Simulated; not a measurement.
# Sn2Pt (Fm-3m): a series of runs

Runs on Sn2Pt. Level: PBE. Tasks: single point.

Program: an electronic-structure code. These are calculated values, not measurements. Logs are shortened: lines on timing, memory, paths and dates and some standing lists are left out, and cuts for length are marked.

## (1) The crystal as given

It takes space group Fm-3m (No. 225, cubic). Conventional cell: a = 6.425 Å, b = 6.425 Å, c = 6.425 Å, α = 90.00°, β = 90.00°, γ = 90.00°. Pt (site symmetry m-3m) is surrounded by 8 Sn at 2.78 Å. Around Sn (site symmetry -43m) lie 4 Pt at 2.78 Å.

## (2) Single point, PBE

Contents of input.yaml:

```yaml
crystal:
  lattice:
    - [0.0, 3.2125, 3.2125]
    - [3.2125, 0.0, 3.2125]
    - [3.2125, 3.2125, 0.0]
  atoms:
    - { symbol: Pt, position: [0.0, 0.0, 0.0] }
    - { symbol: Sn, position: [0.75, 0.75, 0.75] }
    - { symbol: Sn, position: [0.25, 0.25, 0.25] }
hamiltonian:
  xc: pbe
  pseudopotentials: { kind: paw }
kpoints:
  mp_grid: { grid: [7, 7, 7] }
scf:
  occupations: { method: gaussian, width: 0.018 }
output:
  forces: true
  stress: true
  eigenvalues: true
  write_density: true
  write_potential: true
  elf: true
  volumetric_format: npy
```

Potentials or basis: built-in PAW.

The run is started by

```
> dft run input.yaml --threads 2 --pin off --max-ram 5632MiB --backend cpu --events-out ev --progress --plain --runs-dir out
```

The program printed:

```text
Warning: RAYON_NUM_THREADS=2 ignored (pool sized by the plan → 2); use --threads N
Engine: dft, x86_64-unknown-linux-gnu
Pseudopotentials: kind: paw
Pseudopotential: Pt, paw, valence charge 18, recommended cutoff 420 eV (normal), Pt.paw
Pseudopotential: Sn, paw, valence charge 14, recommended cutoff 420 eV (normal), Sn.paw
Functional definition: PBE
  parameter kappa = 0.804
  parameter beta = 0.06672455060314922
  exchange = pbe_x(kappa = kappa, mu = beta*pi^2/3)
  correlation = pbe_c(beta = beta)
Crystal: 3 atoms, lattice volume = 66.307 Å³
Basis set: ecut = 420 eV, 1291 PW (Γ), exchange–correlation on 64×64×64 points (8 copies of the dense FFT grid, shifted against one another)
Bands: 28, of which v1, the nominal top of the filled ones, is band 23 counted from 1 (22 counted from 0)
Symmetry: 48 space group operations
Space group: Fm-3m (ITA 225), of the structure as read, at distance tolerance 4.0e-5 Å
k-points: 20 of 343
Non-local potential: Pt, projectors of the file, l = 0: 3, l = 1: 2, l = 2: 2, l = 3: 1
Non-local potential: Sn, projectors of the file, l = 0: 2, l = 1: 2, l = 2: 2, l = 3: 2
PAW form: soft (Blöchl's): semilocal exchange-correlation on the pseudo side does not see the compensation charge
PAW one-centre angular grid: Pt, 590 points (default); XC on 64 Gauss nodes
PAW one-centre angular grid: Sn, 590 points (default); XC on 64 Gauss nodes
Initial density: superposition of atomic densities (neutral atoms: chi_scale 0, normalization atom), corrected by the library's trained network
Initial wavefunctions: pseudopotential atomic-orbital guess
Functional: x = pbe(κ = 0.804, μ = 0.2195149727645171), c = pbe(β = 0.06672455060314922)
SCF iter   1: F=—  HF=-24572.682194 eV  |F-HF|=—  |Δ(HF+E_count)|=         —  Δρ=4.07e-3  dr2=2.10e-2  ethr=1.77e-3  ⟨swp⟩=6.8  Hψ=2443  notcnv=0
preconditioner: auto → LDOS  [insulator: Δε(μ)=0.109 eV  Ē_g=17.192 eV  σ=0.018 eV  W_gap=0.75  n_scr=14 (ndim 8)  ℏωp=28.1 eV  f_vac=0.043  D(μ)=1.16/eV (n_scr^D=8)  ε∞_Penn≈3.7  β→1.0]
SCF iter   2: F=—  HF=-24572.682867 eV  |F-HF|=—  |Δ(HF+E_count)|=   6.73e-4  Δρ=5.19e-3  dr2=2.35e-2  ethr=4.57e-5  ⟨swp⟩=2.5  Hψ=1140  notcnv=0  defer=17
SCF iter   3: F=—  HF=-24572.678196 eV  |F-HF|=—  |Δ(HF+E_count)|=   4.67e-3  Δρ=7.74e-4  dr2=4.64e-4  ethr=4.57e-5  ⟨swp⟩=2.0  Hψ=887  notcnv=0  defer=17
SCF iter   4: F=—  HF=-24572.678111 eV  |F-HF|=—  |Δ(HF+E_count)|=   8.50e-5  Δρ=8.36e-5  dr2=8.31e-6  ethr=1.01e-6  ⟨swp⟩=2.0  Hψ=676  notcnv=0  defer=17
SCF iter   5: F=—  HF=-24572.678102 eV  |F-HF|=—  |Δ(HF+E_count)|=   9.03e-6  Δρ=1.86e-5  dr2=1.48e-7  ethr=1.81e-8  ⟨swp⟩=2.0  Hψ=920  notcnv=0  defer=17
SCF iter   6: F=-24572.678102 eV  HF=-24572.678102 eV  |F-HF|=1.08e-9  |Δ(HF+E_count)|=   7.48e-8  Δρ=3.12e-6  dr2=3.76e-9  ethr=2.17e-10  ⟨swp⟩=11.7  Hψ=4051  notcnv=0
SCF 1 converged in 6 iterations: F = -24572.678102 eV  dr2 = 3.76e-9
SCF converged after 6 iterations
Free energy (F): -24572.678102 eV
Harris-Foulkes:  -24572.678102 eV  (|F-HF|=1.08e-9)
Internal energy: -24572.677914 eV  (E = F + TS)
E sigma→0 (E₀):  -24572.678008 eV
Entropy (-TS):   -0.000189 eV (-0.063 meV/atom)
Fermi energy:    14.753260 eV
--- Per-component energies (eV) ---
  E_band       = -363.652560
  E_kinetic    = 1016.286532
  E_local      = -3791.599386  (includes V_loc(G=0)·N_el)
  E_nonlocal   = 135.270919
  E_hartree    = 1889.718456
  E_xc         = -1028.516914
  E_vxc        = -497.473276  (∫ρ·V_xc dr)
  E_paw        = -17730.666880  (= ΣΔE_a)
  E_vpaw       = -1005.577903  (= ΣTr[D̂ρ^β])
  E_aug_tail   = 0.000198  (compensation charges beyond the density's cutoff)
  E_ewald      = -5063.170839
  E_smearing   = -0.000189  (= −TS)
  E_closure    = 0.000000  (closes the sum)
  Σ components = -24572.678102   (vs F -24572.678102, Δ=0.00e0)
--- Forces (eV/Å), atoms counted from 1 ---
  atom   1  Pt    -0.00000000    -0.00000000     0.00000000
  atom   2  Sn    -0.00000000    -0.00000000     0.00000000
  atom   3  Sn    -0.00000000    -0.00000000     0.00000000
  max |Σ_I F_I| component: 3.70e-17 eV/Å
--- Stress (GPa, compression-positive) ---
        6.466055      -0.000000       0.000000
       -0.000000       6.466055       0.000000
       -0.000000       0.000000       6.466055
  P = ⅓ Tr σ = 6.4661 GPa (64.661 kbar)
--- Band table (eV; the first three rows and the last of 20) ---
  k-point 0: bands = ["-84.3090", "-38.5548", "-38.5548", "-38.5548", "-7.3100", "-7.3100", "-7.2074", "-7.2074", "-7.2074", "-7.0639", "-7.0639", "-7.0639", "-6.9465", "-6.9465", "2.8175", "9.3215", "9.3215", "9.3215", "10.9952", "10.9952", "11.7774", "17.0704", "17.0704", "17.0704", "17.3878", "17.3878", "17.3878", "18.6520"]
  k-point 1: bands = ["-84.3090", "-38.5549", "-38.5548", "-38.5548", "-7.2922", "-7.2922", "-7.2046", "-7.1999", "-7.1999", "-7.0705", "-7.0705", "-7.0685", "-6.9651", "-6.9651", "3.0594", "8.6697", "9.4248", "9.4248", "10.9440", "10.9440", "12.4111", "14.7618", "16.0584", "16.0584", "17.5219", "17.7476", "17.7476", "18.6820"]
  k-point 2: bands = ["-84.3090", "-38.5552", "-38.5548", "-38.5548", "-7.2426", "-7.2426", "-7.1911", "-7.1793", "-7.1793", "-7.0893", "-7.0893", "-7.0862", "-7.0166", "-7.0166", "3.7579", "7.5637", "9.6482", "9.6482", "10.9003", "10.9003", "11.8718", "14.2896", "14.9102", "14.9102", "16.6712", "17.5879", "17.5879", "19.5721"]
  k-point 19: bands = ["-84.3090", "-38.5552", "-38.5552", "-38.5549", "-7.2283", "-7.2182", "-7.1945", "-7.1677", "-7.1335", "-7.1270", "-7.1049", "-7.0849", "-7.0477", "-7.0287", "6.3127", "6.4063", "8.5380", "9.3929", "10.5758", "10.7692", "11.0609", "11.3520", "12.5064", "15.9937", "17.5742", "18.9182", "20.2800", "20.6111"]
```

It took 0.61 s on 2 threads of AMD EPYC 9R45 (Zen 5), shared host; peak memory 0.39 GiB.

Results:

```yaml
Free_energy: -24572.6781 eV
Pressure: 6.5 GPa
Band_gap_on_the_k_mesh: none (metal or under the smearing width)
```

Levels at points of the mesh, in eV from the Fermi level:
```
           k point  band 19  band 20  band 21  band 22  band 23  band 24  band 25  band 26  band 27  band 28
(0.00, 0.00, 0.00)    -3.76    -3.76    -2.98     2.32     2.32     2.32     2.63     2.63     2.63     3.90
```

The run has no spin-orbit coupling, so splittings on Pt are missing.

## (3) Single point, PBE

input.yaml, as its differences from that of step 2:

```diff
@@ -15,3 +15,3 @@
 scf:
-  occupations: { method: gaussian, width: 0.018 }
+  occupations: { method: gaussian, width: 0.019 }
 output:
```

Potentials or basis: built-in PAW.

The run is started by

```
> dft run input.yaml --threads 2 --pin off --max-ram 5632MiB --backend cpu --events-out ev --progress --plain --runs-dir out
```

It took 0.61 s on 2 threads of AMD EPYC 9R45 (Zen 5), shared host; peak memory 0.39 GiB.

The run converged. Its results:

| Item | Value |
| --- | --- |
| Free energy | -24572.6781 eV |
| Pressure | 6.5 GPa |
| Band gap on the k mesh | none (metal or under the smearing width) |

Levels at points of the mesh, in eV from the Fermi level:
```csv
k point,band 21,band 22,band 23,band 24,band 25,band 26
"(0.00, 0.00, 0.00)",-2.98,2.32,2.32,2.32,2.64,2.64
```

## (4) Single point, PBE

input.yaml, as its differences from that of step 3:

```diff
@@ -15,3 +15,3 @@
 scf:
-  occupations: { method: gaussian, width: 0.019 }
+  occupations: { method: gaussian, width: 0.02 }
 output:
@@ -20,5 +20 @@
   eigenvalues: true
-  write_density: true
-  write_potential: true
-  elf: true
-  volumetric_format: npy
```

The run is started by

```
> dft run input.yaml --threads 2 --pin off --max-ram 5632MiB --backend cpu --events-out ev --progress --plain --runs-dir out
```

It took 0.5 s on 2 threads of AMD EPYC 9R45 (Zen 5), shared host; peak memory 0.38 GiB.

Results (log left out):

```yaml
Free_energy: -24572.6781 eV
Pressure: 6.5 GPa
Band_gap_on_the_k_mesh: none (metal or under the smearing width)
```

Levels at points of the mesh, in eV from the Fermi level:
```tsv
k point	band 19	band 20	band 21	band 22	band 23	band 24	band 25	band 26	band 27	band 28
(0.00, 0.00, 0.00)	-3.76	-3.76	-2.97	2.32	2.32	2.32	2.64	2.64	2.64	3.90
```

Spin-orbit coupling is left out, which matters for the levels of Pt.

## (5) The runs side by side

```csv
smearing,gap on the mesh (eV),pressure (GPa)
gaussian 0.018 eV,none,6.5
gaussian 0.019 eV,none,6.5
gaussian 0.02 eV,none,6.5
```

Alike in all rows: task single point; level PBE; potentials or basis built-in PAW; no spin polarisation; cell as given; k mesh 7 × 7 × 7; cutoff (eV) 420.

Every run on the cell as given and a fine mesh finds a metal.

Total energies depend on the potentials used, so only differences within one code and one set of settings carry meaning.
